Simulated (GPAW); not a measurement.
Input of a GPAW 26.7.0 run:

run.py

```python
import numpy as np
from ase.dft.bandgap import bandgap
from ase.io import read, write
from gpaw import GPAW, PW
from gpaw.response.df import DielectricFunction

atoms = read('POSCAR')

calc = GPAW(mode=PW(500),
            xc='PBE',
            kpts={'size': (6, 6, 3), 'gamma': True},
            occupations={'name': 'fermi-dirac', 'width': 0.001},
            nbands=39,
            convergence={'density': 1e-06},
            maxiter=150,
            txt='gpaw.txt')
atoms.calc = calc
energy = atoms.get_potential_energy()
calc.write('gs.gpw')
write('result.traj', atoms)
print(f'Energy: {energy:.6f} eV')
print('Fermi level:', round(calc.get_fermi_level(), 4), 'eV')
print(f'Gap: {bandgap(calc)[0]:.4f} eV, direct: {bandgap(calc, direct=True)[0]:.4f} eV')

for size in [(6, 6, 3)]:
    name = 'x'.join(str(n) for n in size)
    dense = calc.fixed_density(kpts={'size': size, 'gamma': True},
                               nbands=68, convergence={'bands': 62, 'eigenstates': 1e-7},
                               update_fermi_level=True, txt=f'dense-{name}.txt')
    dense.write(f'{name}.gpw', mode='all')
    df = DielectricFunction(f'{name}.gpw', frequencies=np.array([0.0]), hilbert=False, eta=0.001,
                            ecut=80, nbands=62, intraband=False, txt=f'df-{name}.txt')
    for xc in ['RPA']:
        for direction in ['x', 'y', 'z', [0, 1, 1], [1, 0, 1], [1, 1, 0]]:
            e0, e = df.get_macroscopic_dielectric_constant(xc=xc, direction=direction)
            print(f'{name} {xc} {direction}: {e0:.4f} without, {e:.4f} with local fields')
```

POSCAR

```
PtS
1.0
    3.4944617300      0.0000000000      0.0000000000
    0.0000000000      3.4944617300      0.0000000000
    0.0000000000      0.0000000000      6.2997827100
Pt S
2 2
Direct
    0.0000000000      0.5000000000      0.0000000000
    0.5000000000      0.0000000000      0.5000000000
    0.0000000000      0.0000000000      0.2500000000
    0.0000000000      0.0000000000      0.7500000000
```

Potentials or basis: GPAW PAW data sets (gpaw-data 1.2.1), pw.

Launch:

```console
$ OMP_NUM_THREADS=1 python run.py
```

**Question.** Estimate the electronic dielectric tensor (diagonal).

**Answer.** 12.90, 12.90, 20.44.

**Question.** Estimate the band gap on the k mesh.

**Answer.** 0.13 eV, direct.

Electronic dielectric tensor:
```
12.90  0.00  0.00
 0.00 12.90  0.00
 0.00  0.00 20.44
```

Caveat: the gap is small at this level, which inflates the dielectric constant; the long-wavelength limit can be off by several per cent where d states take part; spin-orbit coupling is left out, which moves the levels of the heavy elements; an odd mesh through Γ misses points on the zone boundary, where band edges often lie.

Time and hardware: a run of the GPAW calculation behind this (4 atoms in its input) took 4.4 min on one thread of Intel Xeon at 2.5 GHz (Skylake/Cascade Lake). The host was shared, so the time is rough.
